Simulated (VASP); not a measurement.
Input of a VASP 6.6.1 run:

INCAR

```
SYSTEM = ZnO
PREC = Accurate
ENCUT = 600
EDIFF = 1E-6
ISMEAR = 0
SIGMA = 0.05
LREAL = .FALSE.
LASPH = .TRUE.
NELM = 100
ALGO = Normal
ISIF = 3
LWAVE = .FALSE.
LCHARG = .FALSE.
GGA = CA
IBRION = 2
NSW = 40
EDIFFG = -0.02
```

KPOINTS

```
regular mesh
0
G
  10 10 10
  0 0 0
```

File POSCAR:

```
ZnO
1.0
   -0.0779554800      2.1600576500      2.1802640100
    2.1597757900     -0.1103616900      2.2126702200
    2.1237086700      2.1563967300     -0.0742945600
Zn O
1 1
Direct
    0.9845877400      0.0168589400      0.9781076000
    0.5154122600      0.4831410600      0.5218924000
```

Potentials or basis: VASP PAW LDA potentials, release 64 (Zn, O).

The run is started by

```console
$ cat potpaw_LDA.64/Zn/POTCAR potpaw_LDA.64/O/POTCAR > POTCAR
$ mpirun -np 1 vasp_std > vasp.out
```

**Question.** Predict the space group after relaxing (to 0.05 Å).

**Answer.** Fm-3m (No. 225).

**Question.** Predict the relaxed cell.

**Answer.** a = 2.985 Å, b = 2.985 Å, c = 2.985 Å, α = 60.01°, β = 60.01°, γ = 60.01°.

**Question.** Predict the band gap on the k mesh.

**Answer.** 1.08 eV, indirect (least direct gap 2.60 eV).

**Question.** What does it give for the relaxed volume?

**Answer.** 9.40 Å³/atom.

Final structure:
```yaml
crystal:
  lattice:
    - [0.00132, 2.10946, 2.11163]
    - [2.11096, -0.00316, 2.11062]
    - [2.11206, 2.10891, 0.00067]
  atoms:
    - { symbol: Zn, position: [0.99974, 0.00021, 0.00019] }
    - { symbol: O, position: [0.50026, 0.49979, 0.49981] }
```

A k mesh can miss the band edges.

The LDA cell relaxation behind this (2 atoms in its input) took 9.6 min of wall time on one MPI rank of Intel Xeon 6975P-C (Granite Rapids). The host was shared, so the time is rough.
